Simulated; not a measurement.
Spin spirals in MnI2 (P-3m1)

```xyz
3
Lattice="4.1600 0.0000 0.0000 -2.0800 3.6027 0.0000 0.0000 0.0000 6.8200" Properties=species:S:1:pos:R:3 pbc="T T T"
Mn    0.0000    0.0000    0.0000
I     0.0000    2.4018    1.7050
I     2.0800    1.2009    5.1150
```

Geometry: a structure as deposited in COD (the entry's cell lengths or inner coordinates differ somewhat from later room-temperature determinations); nothing is relaxed.

Settings: PBEsol, 8×8×8 k mesh, Fermi–Dirac smearing of 0.05 eV. PAW means the program on its default frozen-core files. Site moments are integrated in spheres about the atoms. Start moments (μB): Mn1 4.5.

Flat spirals without spin–orbit coupling: moments start in the xy plane and turn about z by q·R from cell to cell, and their directions inside a cell are free. q runs from Γ to A = (0.000, 0.000, 0.500) in reciprocal cell vectors. Energies count from each method's run at q = 0. Each q is a vector of the k mesh, and the mesh is shifted by q/2 where needed, so that both spin components are sampled on the same points as at q = 0. In the program a GGA is taken by the program's default for non-collinear spins.

```json
{"fraction of Γ–A": "0.000", "q (1/Å)": "0.000", "ΔF PAW (meV/cell)": "0.0", "largest moment, PAW (μB)": "4.49"}
{"fraction of Γ–A": "0.250", "q (1/Å)": "0.115", "ΔF PAW (meV/cell)": "-0.8", "largest moment, PAW (μB)": "4.48"}
{"fraction of Γ–A": "0.500", "q (1/Å)": "0.230", "ΔF PAW (meV/cell)": "-2.6", "largest moment, PAW (μB)": "4.48"}
{"fraction of Γ–A": "0.750", "q (1/Å)": "0.345", "ΔF PAW (meV/cell)": "-4.4", "largest moment, PAW (μB)": "4.48"}
{"fraction of Γ–A": "1.000", "q (1/Å)": "0.461", "ΔF PAW (meV/cell)": "-5.2", "largest moment, PAW (μB)": "4.48"}
```

The lowest point lies at 1.000 of the way, 5.2 meV/cell under q = 0, so the antiferromagnetic state at the zone boundary wins along this line.

The PAW files were made with PBE; the program remakes their cores once for the run's functional and then keeps them frozen. The runs typed with the search for lower states off end where their start leads. Spin–orbit coupling is left out although heavy atoms are present. The magnetic state is the one that this cell and start allow. It needn't be the compound's measured order, which may need a larger cell or be absent.

Run times: 5 timed runs behind this (inputs of 3 atoms) needed 21 to 25 s of wall time each (median 22 s), on 2 threads of AMD EPYC 9R45 (Zen 5). Launch command: `dft run input.yaml --threads 2 --pin off --max-ram 6144MiB --backend cpu --events-out ev --progress --plain --runs-dir out`. The hosts were shared, so the times are rough. The program was a development build.
